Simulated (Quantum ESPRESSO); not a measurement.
# Ni3Se2 (R32) in Quantum ESPRESSO: reference runs

Aim: a first look at Ni3Se2 with PBE, on the cell as given.

All numbers are computed with Quantum ESPRESSO 7.5; they aren't measurements. Logs are shortened: lines on timing, memory, paths and dates and some standing lists are left out, and cuts for length are marked.

**1. The structure**

It takes space group R32 (No. 155, trigonal). The conventional cell has a = 6.030 Å, b = 6.030 Å, c = 7.260 Å, α = 90.00°, β = 90.00°, γ = 120.00°. Around Se (site symmetry 3) lie 6 Ni at 2.36 to 2.38 Å. Ni (site symmetry 2) is surrounded by 4 Se at 2.36 to 2.38 Å and 4 Ni at 2.57 to 2.61 Å.

**2. Single point, PBE, collinear spin, ferromagnetic start**

File pw.in:

```
&CONTROL
  calculation = 'scf'
  prefix = 'pwscf'
  outdir = './tmp'
  pseudo_dir = './pseudo'
  tprnfor = .true.
  tstress = .true.
  disk_io = 'nowf'
/
&SYSTEM
  ibrav = 0
  nat = 5
  ntyp = 2
  ecutwfc = 55
  ecutrho = 440
  nbnd = 47
  occupations = 'smearing'
  smearing = 'fd'
  degauss = 0.00367493
  nspin = 2
  starting_magnetization(1) = 0
  starting_magnetization(2) = 0.0556
/
&ELECTRONS
  conv_thr = 1d-09
  electron_maxstep = 120
  mixing_beta = 0.3
/
ATOMIC_SPECIES
Se    78.9710 Se_pbe_v1.uspp.F.UPF
Ni    58.6934 ni_pbe_v1.4.uspp.F.UPF
CELL_PARAMETERS angstrom
   3.0150907970    1.7407634833    2.4200351199
  -3.0150907970    1.7407634833    2.4200351199
   0.0000000000   -3.4815269665    2.4200351199
ATOMIC_POSITIONS crystal
Se     0.7500000000    0.7500000000    0.7500000000
Se     0.2500000000    0.2500000000    0.2500000000
Ni     0.2500000000    0.7500000000    0.5000000000
Ni     0.7500000000    0.5000000000    0.2500000000
Ni     0.5000000000    0.2500000000    0.7500000000
K_POINTS automatic
6 6 6 0 0 0
```

Potentials or basis: SSSP 1.3 efficiency PBE.

On the command line:

```console
$ OMP_NUM_THREADS=2 pw.x -in pw.in > pw.out
```

pw.out:

```text
This program is part of the open-source Quantum ESPRESSO suite
     for quantum simulation of materials; please cite
         "P. Giannozzi et al., J. Phys.:Condens. Matter 21 395502 (2009);
         "P. Giannozzi et al., J. Phys.:Condens. Matter 29 465901 (2017);
         "P. Giannozzi et al., J. Chem. Phys. 152 154105 (2020);
     in publications or presentations arising from this work. More details at

     Message from routine setup:
     using ibrav=0 with symmetry is DISCOURAGED, use correct ibrav instead

     G-vector sticks info
     --------------------
     sticks:   dense  smooth     PW     G-vecs:    dense   smooth      PW
     Sum        2239    1117    337                80107    28263    4625

     Using Slab Decomposition

     bravais-lattice index     =            0
     lattice parameter (alat)  =       8.0124  a.u.
     unit-cell volume          =     514.2919 (a.u.)^3
     number of atoms/cell      =            5
     number of atomic types    =            2
     number of electrons       =        66.00
     number of Kohn-Sham states=           47
     kinetic-energy cutoff     =      55.0000  Ry
     charge density cutoff     =     440.0000  Ry
     scf convergence threshold =      1.0E-09
     mixing beta               =       0.3000
     number of iterations used =            8  plain     mixing
     Exchange-correlation=  SLA  PW   PBX  PBC
                           (   1   4   3   4   0   0   0)

     celldm(1)=   8.012439  celldm(2)=   0.000000  celldm(3)=   0.000000
     celldm(4)=   0.000000  celldm(5)=   0.000000  celldm(6)=   0.000000

     crystal axes: (cart. coord. in units of alat)
               a(1) = (   0.711106   0.410557   0.570763 )
               a(2) = (  -0.711106   0.410557   0.570763 )
               a(3) = (   0.000000  -0.821115   0.570763 )

     reciprocal axes: (cart. coord. in units 2 pi/alat)
               b(1) = (  0.703130  0.405952  0.584014 )
               b(2) = ( -0.703130  0.405952  0.584014 )
               b(3) = (  0.000000 -0.811904  0.584014 )

     PseudoPot. # 1 for Se read from file:
     Se_pbe_v1.uspp.F.UPF
     Pseudo is Ultrasoft + core correction, Zval =  6.0
     Generated by new atomic code, or converted to UPF format
     Using radial grid of  877 points,  6 beta functions with:
                l(1) =   0
                l(2) =   0
                l(3) =   1
                l(4) =   1
                l(5) =   2
                l(6) =   2
     Q(r) pseudized with  8 coefficients,  rinner =    1.300   1.300   1.300
                                                       1.300   1.300

     PseudoPot. # 2 for Ni read from file:
     ni_pbe_v1.4.uspp.F.UPF
     Pseudo is Ultrasoft + core correction, Zval = 18.0
     Generated by new atomic code, or converted to UPF format
     Using radial grid of  865 points,  6 beta functions with:
                l(1) =   0
                l(2) =   0
                l(3) =   1
                l(4) =   1
                l(5) =   2
                l(6) =   2
     Q(r) pseudized with 10 coefficients,  rinner =    0.980   0.980   0.980
                                                       0.980   0.980

     atomic species   valence    mass     pseudopotential
     Se                6.00    78.97100     Se( 1.00)
     Ni               18.00    58.69340     Ni( 1.00)

     Starting magnetic structure
     atomic species   magnetization
     Se              0.000
     Ni              0.056

      6 Sym. Ops. (no inversion) found

   Cartesian axes

     site n.     atom                  positions (alat units)
         1        Se     tau(   1) = (   0.0000000   0.0000000   1.2842167  )
         2        Se     tau(   2) = (   0.0000000   0.0000000   0.4280722  )
         3        Ni     tau(   3) = (  -0.3555532   0.0000000   0.8561445  )
         4        Ni     tau(   4) = (   0.1777766   0.3079181   0.8561445  )
         5        Ni     tau(   5) = (   0.1777766  -0.3079181   0.8561445  )

     number of k points=    32  Fermi-Dirac smearing, width (Ry)=  0.0037
                       cart. coord. in units 2pi/alat
        k(    1) = (   0.0000000   0.0000000   0.0000000), wk =   0.0046296
        k(    2) = (   0.0000000  -0.1353174   0.0973356), wk =   0.0277778
        k(    3) = (   0.0000000  -0.2706348   0.1946712), wk =   0.0277778
        k(    4) = (   0.0000000   0.4059521  -0.2920068), wk =   0.0138889
        k(    5) = (  -0.1171883  -0.0676587   0.1946712), wk =   0.0277778
        k(    6) = (  -0.1171883  -0.2029761   0.2920068), wk =   0.0555556
[... 24 lines left out ...]
        k(   31) = (   0.5859414   0.2029761  -0.2920068), wk =   0.0277778
        k(   32) = (   0.0000000   0.0000000  -0.8760203), wk =   0.0046296

     Dense  grid:    80107 G-vectors     FFT dimensions: (  54,  54,  54)

     Smooth grid:    28263 G-vectors     FFT dimensions: (  40,  40,  40)

     Check: negative core charge=   -0.000006
     Generating pointlists ...
     new r_m :   0.2295 (alat units)  1.8392 (a.u.) for type    1
     new r_m :   0.2295 (alat units)  1.8392 (a.u.) for type    2

     Initial potential from superposition of free atoms

     starting charge      59.9999, renormalised to      66.0000
     Starting wfcs are   47 randomized atomic wfcs

     Self-consistent Calculation

     iteration #  1     ecut=    55.00 Ry     beta= 0.30
     Davidson diagonalization with overlap
     ethr =  1.00E-02,  avg # of iterations =  6.1

     total energy              =   -1072.96826464 Ry
     estimated scf accuracy    <     145.03028827 Ry
[... 164 lines left out ...]
     iteration # 18     ecut=    55.00 Ry     beta= 0.30
     Davidson diagonalization with overlap
     ethr =  2.01E-12,  avg # of iterations =  5.8

     Magnetic moment per site  (integrated on atomic sphere of radius R)
     atom   1 (R=0.230)  charge=  3.3538  magn=  0.0000
     atom   2 (R=0.230)  charge=  3.3538  magn=  0.0000
     atom   3 (R=0.230)  charge= 16.4557  magn= -0.0000
     atom   4 (R=0.230)  charge= 16.4557  magn= -0.0000
     atom   5 (R=0.230)  charge= 16.4557  magn= -0.0000

     End of self-consistent calculation

 ------ SPIN UP ------------

          k = 0.0000 0.0000 0.0000 (  3587 PWs)   bands (ev):

   -90.9562 -90.9461 -90.9461 -51.5194 -51.5194 -51.4684 -51.4643 -51.4224
   -51.4224 -51.1942 -51.1942 -51.1776  -3.2851  -1.5032   6.6060   6.6769
     6.6769   7.7472   7.7472   8.1394   9.1620  10.0957  10.0957  10.2628
    10.3099  10.3099  10.6396  10.6396  11.0756  11.2265  11.2265  11.6050
    13.4888  13.4888  13.8342  13.8573  14.0972  14.0972  19.7019  19.8001
    19.8001  20.7977  20.7977  23.1614  23.1614  23.6859  25.3372
[... 201 lines left out ...]
   -90.9527 -90.9497 -90.9459 -51.5367 -51.4955 -51.4725 -51.4638 -51.4256
   -51.4241 -51.1937 -51.1920 -51.1793  -2.1357  -2.0002   5.2888   5.4496
     7.0380   7.3145   7.7401   8.0077   9.5332   9.7928   9.9736  10.1827
    10.3554  10.4483  10.6551  10.7042  10.8916  10.9893  11.1503  11.3629
    11.5731  12.4170  13.0134  16.0345  16.2941  18.0684  18.4708  19.6482
    20.2355  21.4293  22.0436  23.1005  23.6913  24.5734  24.8895

          k = 0.4688-0.0000-0.2920 (  3540 PWs)   bands (ev):

   -90.9534 -90.9498 -90.9451 -51.5379 -51.4843 -51.4840 -51.4632 -51.4245
   -51.4239 -51.1942 -51.1923 -51.1788  -2.2904  -2.0798   5.7085   5.7469
     7.0638   7.1454   7.8621   7.9311   9.5317   9.7955  10.0883  10.1476
    10.3564  10.4529  10.5543  10.8227  10.9387  11.0542  11.2125  11.3673
    11.6880  12.7837  13.1087  16.4884  16.5606  17.1393  17.2230  19.5351
    19.8054  21.1544  21.3172  22.5456  22.8641  24.6121  24.6256
[... 57 lines left out ...]
   -90.9498 -90.9498 -90.9487 -51.5407 -51.4805 -51.4805 -51.4658 -51.4258
   -51.4258 -51.1920 -51.1920 -51.1807  -1.8653  -1.8487   5.7947   6.1290
     6.1290   6.8976   6.8976   7.2403   9.5512   9.5512   9.8475  10.2417
    10.2417  10.4002  10.5351  10.5351  10.9110  10.9110  11.0892  11.4284
    11.4284  11.5896  11.7748  19.2591  19.2591  19.6355  20.2245  20.2804
    20.2804  22.8483  22.9993  24.1578  24.1578  24.3010  24.3010

 ------ SPIN DOWN ----------

          k = 0.0000 0.0000 0.0000 (  3587 PWs)   bands (ev):

   -90.9562 -90.9461 -90.9461 -51.5195 -51.5195 -51.4684 -51.4644 -51.4224
   -51.4224 -51.1942 -51.1942 -51.1776  -3.2851  -1.5032   6.6060   6.6770
     6.6770   7.7472   7.7472   8.1394   9.1620  10.0957  10.0957  10.2627
    10.3099  10.3099  10.6395  10.6395  11.0755  11.2265  11.2265  11.6050
    13.4888  13.4888  13.8342  13.8573  14.0972  14.0972  19.7019  19.8001
    19.8001  20.7977  20.7977  23.1614  23.1614  23.6858  25.3372
[... 201 lines left out ...]
   -90.9527 -90.9497 -90.9459 -51.5367 -51.4955 -51.4725 -51.4638 -51.4256
   -51.4241 -51.1937 -51.1920 -51.1793  -2.1357  -2.0002   5.2888   5.4496
     7.0380   7.3145   7.7401   8.0077   9.5332   9.7927   9.9736  10.1827
    10.3554  10.4483  10.6551  10.7042  10.8916  10.9893  11.1503  11.3629
    11.5731  12.4170  13.0134  16.0345  16.2941  18.0684  18.4708  19.6482
    20.2355  21.4293  22.0436  23.1005  23.6913  24.5734  24.8895

          k = 0.4688-0.0000-0.2920 (  3540 PWs)   bands (ev):

   -90.9534 -90.9498 -90.9451 -51.5379 -51.4844 -51.4840 -51.4632 -51.4245
   -51.4239 -51.1942 -51.1923 -51.1788  -2.2903  -2.0798   5.7085   5.7469
     7.0638   7.1454   7.8621   7.9311   9.5317   9.7955  10.0883  10.1476
    10.3564  10.4529  10.5543  10.8226  10.9387  11.0542  11.2125  11.3673
    11.6880  12.7837  13.1087  16.4884  16.5606  17.1393  17.2230  19.5351
    19.8054  21.1544  21.3172  22.5456  22.8641  24.6121  24.6256
[... 57 lines left out ...]
   -90.9498 -90.9498 -90.9487 -51.5407 -51.4805 -51.4805 -51.4658 -51.4259
   -51.4259 -51.1920 -51.1920 -51.1807  -1.8653  -1.8487   5.7947   6.1290
     6.1290   6.8976   6.8976   7.2403   9.5512   9.5512   9.8475  10.2417
    10.2417  10.4002  10.5351  10.5351  10.9110  10.9110  11.0892  11.4284
    11.4284  11.5896  11.7748  19.2591  19.2591  19.6355  20.2245  20.2804
    20.2804  22.8483  22.9993  24.1578  24.1578  24.3011  24.3011

     the Fermi energy is    12.1928 ev

!    total energy              =   -1117.13672555 Ry
     estimated scf accuracy    <          4.5E-10 Ry
     smearing contrib. (-TS)   =      -0.00102372 Ry
     internal energy E=F+TS    =   -1117.13570184 Ry

     The total energy is F=E-TS. E is the sum of the following terms:
     one-electron contribution =    -840.96564019 Ry
     hartree contribution      =     452.65336961 Ry
     xc contribution           =    -166.42038587 Ry
     ewald contribution        =    -562.40304539 Ry

     total magnetization       =     0.00 Bohr mag/cell
     absolute magnetization    =     0.00 Bohr mag/cell

     convergence has been achieved in  18 iterations

     Forces acting on atoms (cartesian axes, Ry/au):

     atom    1 type  1   force =     0.00000000   -0.00000000    0.01986663
     atom    2 type  1   force =     0.00000000    0.00000000   -0.01986663
     atom    3 type  2   force =    -0.00387974   -0.00000000    0.00000000
     atom    4 type  2   force =     0.00193987    0.00335995   -0.00000000
     atom    5 type  2   force =     0.00193987   -0.00335995    0.00000000

     Total force =     0.028888     Total SCF correction =     0.000039

     Computing stress (Cartesian axis) and pressure

          total   stress  (Ry/bohr**3)                   (kbar)     P=       17.67
   0.00008240  -0.00000000  -0.00000000           12.12       -0.00       -0.00
  -0.00000000   0.00008240  -0.00000000           -0.00       12.12       -0.00
  -0.00000000  -0.00000000   0.00019547           -0.00       -0.00       28.75

=------------------------------------------------------------------------------=
   JOB DONE.
=------------------------------------------------------------------------------=
```

It took 12 min on 2 threads of Arm Neoverse V1, shared host; peak memory 0.48 GiB.

What came out:

```
Free energy                                           : -15199.4195 eV
Pressure                                              : 1.8 GPa
Largest force                                         : 0.511 eV/Å
Band gap on the k mesh                                : none (metal or under the smearing width)
Net moment                                            : 0.00 μB per cell
Absolute moment                                       : 0.00 μB per cell
Valence electrons inside the program's atomic spheres : Se 3.35; Ni 16.46
```

Forces on the atoms (eV/Å):
```
Se   0.000  0.000  0.511
Se   0.000  0.000 -0.511
Ni  -0.100  0.000  0.000
Ni   0.050  0.086  0.000
Ni   0.050 -0.086  0.000
```

Caveat: the cell's inner coordinates are idealised or old, which leaves forces on the atoms. With open d or f shells a metallic result of PBE can be an artefact of self-interaction; +U or a hybrid may open a gap.
